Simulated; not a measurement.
# MoSe2: band structure with PBE

Aim: the band structure of MoSe2 with PBE.

Program: an electronic-structure code. These are calculated values, not measurements. Logs are shortened: lines on timing, memory, paths and dates and some standing lists are left out, and cuts for length are marked.

### Step 1. Starting point

The cell holds a slab with vacuum, 12 atoms: a = 3.321 Å, b = 3.321 Å, c = 36.044 Å, α = 90.00°, β = 90.00°, γ = 120.00°.

### Step 2. Band structure, PBE

input.yaml reads:

```yaml
crystal:
  lattice:
    - [3.3211509288, 0.0, 0.0]
    - [-1.6605754644, 2.8762010742, 0.0]
    - [0.0, 0.0, 36.0444960177]
  atoms:
    - { symbol: Mo, position: [0.3333333333, 0.6666666667, 0.09443561] }
    - { symbol: Mo, position: [0.3333333333, 0.6666666667, 0.71745769] }
    - { symbol: Mo, position: [0.6666666667, 0.3333333333, 0.28254231] }
    - { symbol: Mo, position: [0.6666666667, 0.3333333333, 0.90556439] }
    - { symbol: Se, position: [0.6666666667, 0.3333333333, 0.04853547] }
    - { symbol: Se, position: [0.6666666667, 0.3333333333, 0.67161691] }
    - { symbol: Se, position: [0.3333333333, 0.6666666667, 0.2366364] }
    - { symbol: Se, position: [0.3333333333, 0.6666666667, 0.85966561] }
    - { symbol: Se, position: [0.6666666667, 0.3333333333, 0.14033439] }
    - { symbol: Se, position: [0.6666666667, 0.3333333333, 0.7633636] }
    - { symbol: Se, position: [0.3333333333, 0.6666666667, 0.32838309] }
    - { symbol: Se, position: [0.3333333333, 0.6666666667, 0.95146453] }
hamiltonian:
  xc: pbe
  pseudopotentials: { kind: paw }
kpoints:
  mp_grid: { grid: [9, 9, 1] }
  band_path:
    path:
      - [[0.0, 0.0, 0.0], [0.5, 0.0, 0.0], [0.3333333333, 0.3333333333, 0.0], [0.0, 0.0, 0.0], [0.0, 0.0, 0.5], [0.5, 0.0, 0.5], [0.3333333333, 0.3333333333, 0.5], [0.0, 0.0, 0.5]]
      - [[0.5, 0.0, 0.5], [0.5, 0.0, 0.0]]
      - [[0.3333333333, 0.3333333333, 0.0], [0.3333333333, 0.3333333333, 0.5]]
    npoints: 10
scf:
  occupations: { method: fermi_dirac, width: 0.05 }
  n_extra_bands: 30
output:
  forces: true
  stress: true
  eigenvalues: true
  fatbands: false
  write_density: true
  write_potential: true
  elf: true
  volumetric_format: npy
```

Potentials or basis: built-in PAW.

The run is started by

```
dft run input.yaml --threads 4 --pin off --max-ram 11264MiB --backend cpu --events-out ev --progress --plain --runs-dir out
```

The log of the run:

```text
Warning: RAYON_NUM_THREADS=4 ignored (pool sized by the plan → 4); use --threads N
scf.n_extra_bands = 30 over 92 filled bands (N_el = 184.0): the run solves 122 bands
Engine: dft, x86_64-unknown-linux-gnu
[... 78 lines left out ...]
  k-point 0: bands = ["-53.9444", "-53.9444", "-53.9423", "-53.9423", "-40.4908", "-40.4908", "-40.4908", "-40.4908", "-40.4902", "-40.4902", "-40.4902", "-40.4902", "-40.4878", "-40.4878", "-40.4878", "-40.4878", "-40.4818", "-40.4818", "-40.4818", "-40.4818", "-40.4511", "-40.4511", "-40.4511", "-40.4511", "-40.4500", "-40.4500", "-40.4499", "-40.4499", "-40.4480", "-40.4480", "-40.4480", "-40.4480", "-40.4393", "-40.4393", "-40.4393", "-40.4393", "-40.4356", "-40.4356", "-40.4332", "-40.4331", "-40.4319", "-40.4319", "-40.4222", "-40.4221", "-28.0864", "-28.0864", "-28.0843", "-28.0843", "-27.9280", "-27.9280", "-27.9280", "-27.9280", "-27.9262", "-27.9262", "-27.9262", "-27.9262", "-7.3770", "-7.3423", "-7.2951", "-7.2603", "-6.3713", "-6.3109", "-6.2395", "-6.1920", "1.1700", "1.3348", "1.5661", "1.7567", "4.4313", "4.6829", "4.6829", "4.6845", "4.6845", "4.6869", "4.6869", "4.6890", "4.6890", "4.8127", "5.3304", "5.6693", "5.6693", "5.6750", "5.6750", "5.6823", "5.6823", "5.6872", "5.6872", "5.8356", "6.4510", "6.7563", "6.9958", "7.1195", "9.7003", "9.7003", "9.7096", "9.7096", "9.7227", "9.7227", "9.7296", "9.7296", "9.9367", "9.9367", "9.9662", "9.9662", "9.9979", "9.9979", "10.0166", "10.0166", "11.5907", "11.8321", "12.3636", "12.6582", "12.6953", "12.8965", "13.7053", "14.9626", "15.0946", "15.2352", "15.2550", "15.3427", "15.3446", "15.7496"]
  k-point 1: bands = ["-53.9419", "-53.9419", "-53.9398", "-53.9398", "-40.4907", "-40.4907", "-40.4903", "-40.4903", "-40.4902", "-40.4902", "-40.4897", "-40.4897", "-40.4877", "-40.4877", "-40.4873", "-40.4873", "-40.4818", "-40.4818", "-40.4813", "-40.4813", "-40.4512", "-40.4512", "-40.4512", "-40.4512", "-40.4502", "-40.4501", "-40.4500", "-40.4500", "-40.4481", "-40.4481", "-40.4480", "-40.4480", "-40.4395", "-40.4395", "-40.4394", "-40.4394", "-40.4354", "-40.4354", "-40.4330", "-40.4329", "-40.4317", "-40.4317", "-40.4219", "-40.4219", "-28.0801", "-28.0801", "-28.0780", "-28.0780", "-27.9568", "-27.9568", "-27.9550", "-27.9550", "-27.9346", "-27.9346", "-27.9327", "-27.9327", "-7.2137", "-7.1796", "-7.1330", "-7.0987", "-6.2800", "-6.2220", "-6.1540", "-6.1091", "1.3686", "1.5305", "1.7602", "1.9516", "4.1520", "4.2666", "4.2708", "4.2775", "4.2817", "4.4388", "4.7419", "4.8445", "4.8475", "4.8518", "4.8551", "4.9216", "5.4070", "5.4141", "5.4231", "5.4293", "5.7360", "5.8006", "5.9555", "6.2166", "6.4446", "6.6956", "6.8433", "6.9114", "9.3011", "9.3106", "9.3128", "9.3458", "9.3460", "9.4387", "9.4938", "9.5347", "9.6799", "9.7097", "9.7511", "9.7816", "9.9354", "9.9594", "9.9807", "9.9916", "11.8838", "12.1827", "13.1528", "13.4153", "13.4247", "13.6703", "14.0359", "15.2029", "15.3680", "15.7586", "15.7843", "16.1016", "16.1934", "16.3327"]
  k-point 2: bands = ["-53.9357", "-53.9357", "-53.9336", "-53.9336", "-40.4907", "-40.4907", "-40.4902", "-40.4902", "-40.4892", "-40.4892", "-40.4886", "-40.4886", "-40.4877", "-40.4877", "-40.4862", "-40.4862", "-40.4817", "-40.4817", "-40.4802", "-40.4802", "-40.4514", "-40.4514", "-40.4513", "-40.4513", "-40.4507", "-40.4506", "-40.4501", "-40.4501", "-40.4484", "-40.4484", "-40.4482", "-40.4482", "-40.4398", "-40.4398", "-40.4395", "-40.4395", "-40.4348", "-40.4348", "-40.4324", "-40.4323", "-40.4312", "-40.4312", "-40.4214", "-40.4214", "-28.0641", "-28.0641", "-28.0621", "-28.0621", "-28.0291", "-28.0290", "-28.0272", "-28.0272", "-27.9511", "-27.9511", "-27.9492", "-27.9492", "-6.7647", "-6.7330", "-6.6894", "-6.6571", "-6.0295", "-5.9793", "-5.9214", "-5.8838", "1.8363", "1.9800", "2.1884", "2.3659", "3.3641", "3.3776", "3.4010", "3.4383", "3.5567", "3.7282", "3.8793", "3.9585", "4.8661", "4.8751", "4.8869", "4.8953", "5.2697", "5.2777", "5.2877", "5.2947", "5.4720", "5.5876", "5.7729", "5.9640", "6.1966", "6.2592", "6.2921", "6.3020", "8.5871", "8.7109", "8.8794", "9.0591", "9.1874", "9.1942", "9.2216", "9.2657", "9.2961", "9.3744", "9.5244", "9.6285", "10.3635", "10.4048", "10.4520", "10.4822", "12.5278", "12.8093", "13.9358", "14.2054", "14.3037", "14.7088", "14.8837", "15.6224", "15.6479", "15.7101", "15.8488", "15.9002", "15.9463", "16.1017"]
  k-point 11: bands = ["-53.9208", "-53.9208", "-53.9187", "-53.9187", "-40.4889", "-40.4889", "-40.4883", "-40.4883", "-40.4878", "-40.4878", "-40.4877", "-40.4877", "-40.4856", "-40.4856", "-40.4853", "-40.4853", "-40.4796", "-40.4796", "-40.4793", "-40.4793", "-40.4526", "-40.4526", "-40.4518", "-40.4518", "-40.4510", "-40.4509", "-40.4505", "-40.4505", "-40.4492", "-40.4492", "-40.4485", "-40.4485", "-40.4406", "-40.4406", "-40.4399", "-40.4399", "-40.4336", "-40.4336", "-40.4309", "-40.4309", "-40.4299", "-40.4299", "-40.4200", "-40.4200", "-28.1118", "-28.1118", "-28.1100", "-28.1100", "-28.0795", "-28.0795", "-28.0777", "-28.0777", "-28.0257", "-28.0257", "-28.0236", "-28.0236", "-5.3543", "-5.3543", "-5.3489", "-5.3489", "-5.2296", "-5.2296", "-5.2227", "-5.2227", "1.8237", "1.8498", "1.8845", "1.9101", "2.3654", "2.3654", "2.3820", "2.3820", "2.8585", "2.9020", "2.9544", "2.9901", "3.3977", "3.3977", "3.4604", "3.4604", "3.9380", "3.9380", "4.0201", "4.0201", "4.8024", "4.8024", "4.8383", "4.8383", "6.8223", "6.8502", "6.8870", "6.9144", "8.3000", "8.3000", "8.3012", "8.3012", "9.2326", "9.3981", "9.6168", "9.7889", "9.9208", "9.9208", "9.9458", "9.9458", "11.1760", "11.1760", "11.2229", "11.2229", "12.9101", "13.2266", "13.6467", "13.8019", "13.8019", "13.9424", "13.9424", "14.0138", "15.7774", "15.7774", "16.1327", "16.1327", "16.8022", "17.0345"]
```

Run time: 34 s. Hardware: 4 threads of Intel Xeon Platinum 8259CL at 2.50GHz (Skylake/Cascade Lake), shared host; peak memory 2.5 GiB.

What came out:

| Quantity | Value |
| --- | --- |
| Free energy | -63584.8769 eV |
| Largest force | 0.260 eV/Å |
| Band gap on the k mesh | 1.18 eV, indirect (least direct gap 1.39 eV) |
| Band gap along the path | 1.17 eV, indirect (least direct gap 1.39 eV) |

Forces on the atoms (eV/Å):
```
Mo   0.000  0.000 -0.002
Mo   0.000  0.000  0.010
Mo   0.000  0.000 -0.010
Mo   0.000  0.000  0.002
Se   0.000  0.000 -0.203
Se   0.000  0.000 -0.260
Se   0.000  0.000 -0.201
Se   0.000  0.000 -0.200
Se   0.000  0.000  0.200
Se   0.000  0.000  0.201
Se   0.000  0.000  0.260
Se   0.000  0.000  0.203
```

Stress tensor (GPa, compression positive):
```
0.57 0.00 0.00
0.00 0.57 0.00
0.00 0.00 1.78
```

Levels at the corners of the path, in eV from the valence-band top:
```tsv
point	band 89	band 90	band 91	band 92	band 93	band 94	band 95	band 96
Γ	-0.67	-0.36	-0.12	0.00	2.58	2.58	2.59	2.59
M	-0.94	-0.92	-0.92	-0.91	1.61	1.61	1.62	1.63
K	-0.30	-0.27	-0.23	-0.21	1.18	1.18	1.18	1.18
Γ	-0.67	-0.36	-0.12	0.00	2.58	2.58	2.59	2.59
A	-0.67	-0.36	-0.12	0.00	2.58	2.58	2.59	2.59
L	-0.94	-0.92	-0.92	-0.91	1.61	1.61	1.62	1.63
H	-0.30	-0.27	-0.23	-0.21	1.18	1.18	1.18	1.18
A	-0.67	-0.36	-0.12	0.00	2.58	2.58	2.59	2.59
L	-0.94	-0.92	-0.92	-0.91	1.61	1.61	1.62	1.63
M	-0.94	-0.92	-0.92	-0.91	1.61	1.61	1.62	1.63
K	-0.30	-0.27	-0.23	-0.21	1.18	1.18	1.18	1.18
H	-0.30	-0.27	-0.23	-0.21	1.18	1.18	1.18	1.18
```

A hybrid or GW would open this gap; PBE tends to underestimate it.
